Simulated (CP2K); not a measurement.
The system is Pt.

```
CELL_PARAMETERS angstrom
2.77313 0.00000 0.00000
1.38657 2.40160 0.00000
1.38657 0.80053 2.26425
ATOMIC_POSITIONS crystal
Pt 0.00000 0.00000 0.00000
```

* Program: CP2K 2026.2
* Task: relaxation of cell and atoms
* Functional: PBE
* Potentials or basis: POTENTIAL_UZH Pt GTH-PBE-q18; TZVP-MOLOPT-PBE-GTH basis
* Density cutoff: 6123 eV
* k mesh: 12 × 12 × 12
* Occupations: fermi-dirac, width 0.05 eV
* Spin: no spin polarisation

At the start: pressure 10.2 GPa; volume 15.08 Å³/atom.

Task: How do energy, volume and symmetry change on relaxing?

Result: Over 5 steps the energy falls by 16.9 meV/atom and the volume is 15.64 Å³/atom (+3.7 %); space group Fm-3m (No. 225, to 0.05 Å).

The path:
| step | energy change (eV) | largest force (eV/Å) | volume (Å³) |
| --- | --- | --- | --- |
| 1 | 0.0000 | 0.0000 | 15.08 |
| 2 | -0.0044 | 0.0000 | 15.15 |
| 3 | -0.0169 | 0.0000 | 15.61 |
| 4 | -0.0169 | 0.0000 | 15.64 |
| 5 | -0.0169 | 0.0000 | 15.64 |

Final structure:
```
Pt
1.0
     2.79976    0.00000    0.00000
     1.38655    2.43236    0.00000
     1.38655    0.80052    2.29687
Pt
1
Direct
  0.00000 0.00000 0.00000
```

Caveat: the basis of atomic orbitals isn't converged, which shifts pressures, moduli and gaps; the run breaks the cell's symmetry a little.

Run time: the PBE cell relaxation behind this needed 4.7 min of wall time on one thread of Arm Neoverse V2. Launch command: `OMP_NUM_THREADS=1 cp2k.psmp -i pt_vcrelax.inp -o pt_vcrelax.out`. The host was shared, so the time is rough.
